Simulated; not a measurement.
# SrMg: what symmetry allows forces and stress to be

```xyz
4
Lattice="4.2873 0.0000 0.0000 -2.1436 3.7129 0.0000 0.0000 0.0000 11.5358" Properties=species:S:1:pos:R:3 pbc="T T T"
Sr    2.1436    1.2376    1.8254
Sr    0.0000    2.4753    9.6909
Mg    0.0000    2.4753    4.7546
Mg    2.1436    1.2376    6.8008
```

All numbers below come from DFT PBE, scalar-relativistic, plane waves, PAW.

Plane waves to 420 eV, a k mesh through Γ of 12×12×4 on the computed 4-atom cell and Gaussian smearing (0.10 eV); no spin polarisation.

This distorted cell has space group P3m1, with 6 operations.

Task: Without a calculation: in which directions can each atom feel a force?

Result: A force must be left unchanged by every operation that keeps its atom in place, so it lies in the space that those operations leave fixed. Atoms that the group maps onto each other feel forces of one size.
```
atom site symmetry operations at the site equivalent to atom allowed force (Cartesian)
 Sr1            3m.                       6                   1   along (0.00, 0.00, 1.00)
 Sr2            3m.                       6                   2   along (0.00, 0.00, 1.00)
 Mg3            3m.                       6                   3   along (0.00, 0.00, 1.00)
 Mg4            3m.                       6                   4   along (0.00, 0.00, 1.00)
```

That leaves 4 independent force components of 12, tied by 1 condition that the forces sum to zero, so 3 remain. A relaxation in this cell that keeps the symmetry moves the atoms in these directions alone.

Task: And the stress tensor?

Result: It must be invariant under the point group, which leaves 2 independent components: yz, xz, xy vanish; xx = yy.

Task: Do the computed values obey this?

Result: Yes. Forces (eV/Å):
```
Sr1  0.000  0.000  0.133
Sr2  0.000  0.000 -0.110
Mg3  0.000  0.000 -0.101
Mg4  0.000  0.000  0.078
```

Stress (GPa, compression positive, xx yy zz yz xz xy): -1.63 -1.63 -1.65 0.00 0.00 0.00. The program imposes the same operations on density, forces and stress, so this confirms the analysis and is no independent test of the calculation.

The PBE single point behind this (4 atoms in its input) took 45 s (wall time) on one thread (processor not recorded). Command: `dft run input.yaml --threads 1 --pin off --max-ram 1331MiB --backend cpu --events-out ev --progress --plain --runs-dir out`. The program was a development build.
